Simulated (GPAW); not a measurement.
# AgAu (R-3m) in GPAW: reference runs

Aim: a first look at AgAu with PBEsol, on the cell as given.

Program: GPAW 26.7.0. These are calculated values, not measurements. Logs are shortened: lines on timing, memory, paths and dates and some standing lists are left out, and cuts for length are marked. The log counts tension as positive stress, the text compression.

### Step 1. Starting point

Symmetry: R-3m, No. 166, trigonal system. The conventional cell has a = 2.915 Å, b = 2.915 Å, c = 14.192 Å, α = 90.00°, β = 90.00°, γ = 120.00°. Au (site symmetry -3m) is surrounded by 6 Ag at 2.90 Å and 6 Au at 2.92 Å. Ag (site symmetry -3m) has 6 Au at 2.90 Å and 6 Ag at 2.92 Å as nearest neighbours.

The cell comes from a database or a generator and needn't be the stable form of this composition.

### Step 2. Single point, PBEsol

run.py

```python
from ase import Atoms
from ase.dft.bandgap import bandgap
from ase.io import write
from ase.units import Bohr, GPa
from gpaw import GPAW, PW, setup_paths
from gpaw.elf import elf_from_dft_calculation

setup_paths.insert(0, '.')

atoms = Atoms(['Au', 'Ag'],
              cell=[[1.4575878671, 0.8415387474, 4.7306410783],
                    [-1.4575878671, 0.8415387474, 4.7306410783],
                    [0.0, -1.6830774949, 4.7306410783]],
              scaled_positions=[[0.5, 0.5, 0.5],
                                [0.0, 0.0, 0.0]],
              pbc=True)

calc = GPAW(mode=PW(600),
            xc='PBEsol',
            kpts={'size': (11, 11, 11), 'gamma': True},
            occupations={'name': 'fermi-dirac', 'width': 0.05},
            nbands=27,
            convergence={'density': 1e-05, 'energy': 1e-05},
            maxiter=150,
            txt='gpaw.txt')
atoms.calc = calc
energy = atoms.get_potential_energy()
forces = atoms.get_forces()
stress = atoms.get_stress()
calc.write('gs.gpw')
write('result.traj', atoms)
print(f'Energy: {energy:.6f} eV')
print('Forces (eV/A):')
print(forces.round(4))
print('Stress (GPa):', (stress / GPa).round(3))
print('Fermi level:', round(calc.get_fermi_level(), 4), 'eV')
print(f'Gap: {bandgap(calc)[0]:.4f} eV, direct: {bandgap(calc, direct=True)[0]:.4f} eV')

# fields on the real-space grid
write('density.cube', atoms, data=calc.get_pseudo_density() * Bohr**3)
write('potential.cube', atoms, data=calc.get_electrostatic_potential())
write('elf.cube', atoms, data=elf_from_dft_calculation(calc).data)
```

Potentials or basis: PAW data sets generated in the run's folder for this functional, pw.

The run is started by

```console
gpaw-setup -f PBEsol Ag Au
OMP_NUM_THREADS=1 python run.py
```

gpaw.txt:

```text
__  _  _
 | _ |_)|_||  |
 |__||  | ||/\| - 26.7.0

Input parameters:
  mode=PW(ecut=600.0),
  convergence={'density': 1e-05, 'energy': 1e-05},
  kpts=MonkhorstPack(size=(11, 11, 11), gamma=True),
  maxiter=150,
  nbands=27,
  occupations=Occupations(name='fermi-dirac', width=0.05),
  xc=XC(name='PBEsol')

Diagonalizing LCAO Hamiltonian
Converting LCAO to pw mode

       Au

       Ag

Atoms  # Å, Bohr magnetons
|   | symbol |        x |         y |        z |    initial magnetic moments |
|---|--------|----------|-----------|----------|-----------------------------|
| 0 |     Au | 0.000000 | -0.000000 | 7.095962 | ( 0.0000,  0.0000,  0.0000) |
| 1 |     Ag | 0.000000 |  0.000000 | 0.000000 | ( 0.0000,  0.0000,  0.0000) |

Unit cell  # Å
| periodic |         x |         y |        z |  lengths |    angles |
|----------|-----------|-----------|----------|----------|-----------|
|      yes |  1.457588 |  0.841539 | 4.730641 | 5.021127 | 33.750756 |
|      yes | -1.457588 |  0.841539 | 4.730641 | 5.021127 | 33.750756 |
|      yes |  0.000000 | -1.683077 | 4.730641 | 5.021127 | 33.750756 |

Number of symmetries: 12
Symmetry operations  # r_c * U_cc + t_c -> r_c
|    | kind |            matrix            |
|----|------|------------------------------|
|  0 |  E   |  1, 0, 0,  0, 1, 0,  0, 0, 1 |
|  1 |  σ   |  1, 0, 0,  0, 0, 1,  0, 1, 0 |
|  2 |  σ   |  0, 1, 0,  1, 0, 0,  0, 0, 1 |
|  3 |  C3  |  0, 1, 0,  0, 0, 1,  1, 0, 0 |
|  4 |  C3  |  0, 0, 1,  1, 0, 0,  0, 1, 0 |
|  5 |  σ   |  0, 0, 1,  0, 1, 0,  1, 0, 0 |
|  6 |  C2  |  0, 0,-1,  0,-1, 0, -1, 0, 0 |
|  7 |  S6  |  0, 0,-1, -1, 0, 0,  0,-1, 0 |
|  8 |  S6  |  0,-1, 0,  0, 0,-1, -1, 0, 0 |
|  9 |  C2  |  0,-1, 0, -1, 0, 0,  0, 0,-1 |
| 10 |  C2  | -1, 0, 0,  0, 0,-1,  0,-1, 0 |
| 11 |  i   | -1, 0, 0,  0,-1, 0,  0, 0,-1 |

BZ-sampling:
  Number of BZ points: 1331
  Number of IBZ points: 146

  Monkhorst-Pack size: [11, 11, 11]
  Monkhorst-Pack shift: [0, 0, 0]

K-points  # in reciprocal-cell coordinates
|     |                                coordinates |     weight |
|-----|--------------------------------------------|------------|
|   0 | (  0.00000000,   0.00000000,   0.00000000) | 0.00075131 |
|   1 | (  0.09090909,   0.00000000,  -0.09090909) | 0.00450789 |
|   2 | (  0.09090909,   0.00000000,   0.00000000) | 0.00450789 |
|   3 | (  0.09090909,   0.09090909,  -0.09090909) | 0.00450789 |
|   4 | (  0.09090909,   0.09090909,   0.00000000) | 0.00450789 |
|   5 | (  0.09090909,   0.09090909,   0.09090909) | 0.00150263 |
|   6 | (  0.18181818,  -0.09090909,  -0.09090909) | 0.00450789 |
|   7 | (  0.18181818,   0.00000000,  -0.18181818) | 0.00450789 |
|   8 | (  0.18181818,   0.00000000,  -0.09090909) | 0.00901578 |
|   9 | (  0.18181818,   0.00000000,   0.00000000) | 0.00450789 |
| ... |                                            |            |
| 145 | (  0.45454545,   0.45454545,   0.45454545) | 0.00150263 |

Plane wave coefficients: 1180
Cutoff: 600.0 eV

Spin-components: 1 (collinear spins)
Bands:           27
Projectors:      12
Spin-degeneracy: 2
Datatype:        complex128

Parallelization:
  kpt:    1
  domain: 1
  band:   1

Density:
  Valence electrons: 28.0
  Components: 1
  Grid points: [30 30 30]
  Charge: 0.0  # |e|

Potential:
  Grid points: [30 30 30]

species:
  Au:
    name:    Gold
    Z:       79.0
    valence: 11
    core:    68
    charge:  0.0  # [|e|]
    compensation charges:
      type: gauss
      rc: 0.42  # [Å]
      lmax: 2
    cutoffs:
      filter: 2.33  # [Å]
      core: 2.81  # [Å]
    projectors
    | kind |    occ | energy [eV] | rcut [Å] |
    |------|--------|-------------|----------|
    |   6s |  1.000 |      -5.766 |    1.323 |
    |   6p |  0.000 |      -0.708 |    1.323 |
    |   5d | 10.000 |      -6.915 |    1.323 |
    |    s |        |      21.446 |    1.323 |
    |    p |        |      26.504 |    1.323 |
    |    d |        |      20.296 |    1.323 |

    Using partial waves for Au as LCAO basis

  Ag:
    name:    Silver
    Z:       47.0
    valence: 17
    core:    30
    charge:  0.0  # [|e|]
    compensation charges:
      type: gauss
      rc: 0.40  # [Å]
      lmax: 2
    cutoffs:
      filter: 2.35  # [Å]
      core: 2.19  # [Å]
    projectors
    | kind |    occ | energy [eV] | rcut [Å] |
    |------|--------|-------------|----------|
    |   5s |  1.000 |      -4.417 |    1.286 |
    |   4p |  6.000 |     -58.524 |    1.328 |
    |   5p |  0.000 |      -0.670 |    1.328 |
    |   4d | 10.000 |      -7.455 |    1.180 |
    |    s |        |      22.795 |    1.286 |
    |    d |        |      19.756 |    1.180 |

    Using partial waves for Ag as LCAO basis

Reference energy: -660984.623300  # eV

eigensolver:
[... 26 lines left out ...]
convergence criteria:
- Maximum integral of absolute [dens]ity change: 1e-05 electrons / valence electron
- Maximum [total energy] change in last 3 cyles: 1e-05 eV / valence electron
- Maximum integral of absolute [eigenst]ate change: 4e-08 eV^2 / valence electron
maximum number of iterations: 150

SCF iterations
|iter     | |      energy | eigst |  dens |
|---------|-|-------------|-------|-------|
|iter:   1| |   -8.019396 | -0.43 |       |
|iter:   2| |   -7.871885 | -2.96 | -1.18 |
|iter:   3| |   -7.387267 | -2.31 | -1.23 |
|iter:   4| |   -7.380380 | -4.00 | -2.02 |
|iter:   5| |   -7.378480 | -4.68 | -2.35 |
|iter:   6| |   -7.377620 | -4.75 | -2.54 |
|iter:   7| |   -7.377615 | -6.07 | -3.42 |
|iter:   8| |   -7.377615c| -7.63c| -4.28 |
|iter:   9| |   -7.377615c| -7.51c| -4.68 |
|iter:  10| |   -7.377615c| -8.21c| -5.48c|

Converged in 10 steps
Energy contributions relative to reference atoms: (reference = -660984.623300)

Energy contributions:
  Kinetic:         -16.425916
  Coulomb:          12.907697
  Zero:              0.314566
  External:          0.000000
  Xc:               -4.172471
  Entropy:          -0.002979
  Spinorbit:         0.000000
  ----------------------------
  Free energy:      -7.379104
  Extrapolated:     -7.377615

dipole moment: (-0.000000, 0.000000, -44.377292)  # |e|*Ang

Fermi level: 8.642
Eigenvalues  # (at kpt = [0.000, 0.000, 0.000])
| band index |      eig [eV] | occ [0-2] |
|------------|---------------|-----------|
|          0 |       -46.674 |     2.000 |
|        ... |               |           |
|          7 |         3.998 |     2.000 |
|          8 |         3.998 |     2.000 |
|          9 |         4.016 |     2.000 |
|         10 |         5.185 |     2.000 |
|         11 |         5.185 |     2.000 |
|         12 |         6.266 |     2.000 |
[... 8 lines left out ...]
|         21 |        28.055 |     0.000 |
|         22 |        28.273 |     0.000 |
|        ... |               |           |
|         26 |        33.459 |     0.000 |

No gap
No difference between direct/indirect transitions

Forces  # eV/Ang
|       x |        y |        z |
|---------|----------|----------|
| 0.00000 | -0.00000 | -0.00000 |  # Au   0
| 0.00000 |  0.00000 |  0.00000 |  # Ag   1

Stress tensor  # eV/Ang^3
|         x |        y |        z |
|-----------|----------|----------|
|  0.026482 | 0.000000 | 0.000000 |
| -0.000000 | 0.026482 | 0.000000 |
|  0.000000 | 0.000000 | 0.015358 |

# Writing to gs.gpw (mode='')
```

Run time: 3.2 min. Hardware: 1 thread of Arm Neoverse V2, shared host; peak memory 0.27 GiB.

Results:

- Free energy: -7.3791 eV
- Pressure: -3.6 GPa
- Band gap on the k mesh: none (metal or under the smearing width)

Caveat: with these Cu and Au data sets, volumes or pressures lay over 1.5 % or 2 GPa off other programs in two to four cells of ten; the program warned that so skewed a cell can give wrong results.
